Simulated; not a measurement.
**LDA, PBE, PBEsol and r²SCAN on Sr**

```xyz
1
Lattice="-2.4022 2.4022 2.4022 2.4022 -2.4022 2.4022 2.4022 2.4022 -2.4022" Properties=species:S:1:pos:R:3 pbc="T T T"
Sr    0.0000    0.0000    0.0000
```

The cell is the one relaxed in the Materials Project (mp-95), not relaxed further here; entries there can be hypothetical.

One fixed cell is solved with several functionals by full-potential LAPW, scalar-relativistically. A positive pressure means that the functional wants a larger cell.

The runs use a Γ-centred 10×10×10 k mesh, Fermi–Dirac smearing of 0.05 eV, basis error target 0.5 meV/atom, no spin polarisation.

Question: Order the settings by the pressure that they give at this fixed cell, lowest first.
A. r²SCAN
B. PBE
C. LDA
D. PBEsol

Answer: C (-1.64 GPa), D (-0.91 GPa), B (-0.32 GPa), A (0.06 GPa).

```
setting  P (GPa)  lowest level at Γ above −25 eV, from the valence-band top or, without a gap, the Fermi level (eV)
 r²SCAN     0.06                                                                                             -19.24
    LDA    -1.64                                                                                             -18.47
 PBEsol    -0.91                                                                                             -18.45
    PBE    -0.32                                                                                             -18.51
```

Run times: 4 timed runs behind this needed 1.6 to 7 s of wall time each, on one thread of Arm Neoverse V1 (where recorded). Launch command: `dft run input.yaml --threads 1 --pin off --max-ram 2048MiB --backend cpu --events-out ev --progress --plain --runs-dir out`. Some hosts were shared, so the times are rough. The program was a development build.
